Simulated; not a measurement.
## Structure optimisation: lead, fcc

These are results of DFT, BLYP, plane waves (420 eV) with PAW, scalar-relativistic, not measurements. The PAW files were generated under PBE, with cores re-solved for the functional.

k-point mesh 11×11×11, Fermi-Dirac smearing 0.1 eV, no spin polarisation. Cell and atoms relax.

Starting structure:

```
CELL_PARAMETERS angstrom
0.00000 2.47525 2.47525
2.47525 0.00000 2.47525
2.47525 2.47525 0.00000
ATOMIC_POSITIONS crystal
Pb 0.00000 0.00000 0.00000
```

**Question.** What cell does the relaxation end in?

**Answer.** Fm-3m with a = 5.179 Å; 34.73 Å³ per atom against 30.33 at the start (14.5 %).

**Question.** How much energy does the relaxation gain?

**Answer.** 71.6 meV per atom.

Path of the relaxation (the plane waves are chosen anew near the end, which can shift the energy a little):

```tsv
step	E − E(final) (meV/atom)	V (Å³/atom)	P (GPa)	max force (eV/Å)
0	71.63	30.331	5.90	0.000
1	0.62	34.594	0.16	0.000
2	0.55	34.731	0.04	0.000
3	0.00	34.731	0.03	0.000
```

Timing: the BLYP relaxation behind this took 7.7 s (wall time) on one thread (processor not recorded). The program was a development build.
